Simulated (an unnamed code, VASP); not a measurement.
## Two plane-wave programs on MgO2

```xyz
12
Lattice="4.8286 0.0000 0.0000 0.0000 4.8286 0.0000 0.0000 0.0000 4.8286" Properties=species:S:1:pos:R:3 pbc="T T T"
Mg    0.0000    0.0000    0.0000
Mg    2.4143    0.0000    2.4143
Mg    2.4143    2.4143    0.0000
Mg    0.0000    2.4143    2.4143
O     2.8461    4.3968    0.4318
O     4.3968    0.4318    2.8461
O     0.4318    2.8461    4.3968
O     1.9825    1.9825    1.9825
O     2.8461    2.8461    2.8461
O     4.3968    1.9825    0.4318
O     0.4318    4.3968    1.9825
O     1.9825    0.4318    4.3968
```

The cell is a database's computed one.

Alike in both runs: task single point; functional PBE; k mesh 6 × 6 × 6; occupations gaussian, width 0.015 eV; no spin polarisation.

|  | VASP | unnamed code |
| --- | --- | --- |
| version | VASP 6.6.1 | unnamed code |
| potentials or method | VASP PAW PBE potentials, release 64 (Mg, O) | unnamed-code PAW |
| plane-wave cutoff (eV) | 520 | 420 |
| valence electrons in the cell | 56 | 88 |

VASP gave:

* gap on the k mesh at the Fermi level (eV): 3.95
* least direct gap on the mesh (eV): 4.08
* pressure (GPa): 5.3
* rms of the force components (eV/Å): 0.040

Q: What did the unnamed code give for the same quantities?

A: gap on the k mesh at the Fermi level (eV): 3.98; least direct gap on the mesh (eV): 4.11; pressure (GPa): 5.6; rms of the force components (eV/Å): 0.038.

Atom by atom the forces differ by 0.079 eV/Å (rms over components). The two sets of potentials don't hold the same shells in valence.

Caveats: the pressure holds a Pulay correction of +0.9 GPa for the finite cutoff (unnamed code). A k mesh can miss the band edges.

Cost of the runs:

- unnamed code: 2.3 s of wall time on 4 threads of an Arm Neoverse V2, started by `dft run input.yaml --threads 4 --pin off --max-ram 11264MiB --backend cpu --events-out ev --progress --plain --runs-dir out`.

Each run was timed once on a host shared with other jobs, which can slow it. A run may also have computed things that aren't shown. The unnamed code was a development build. These times show the scale of the cost.
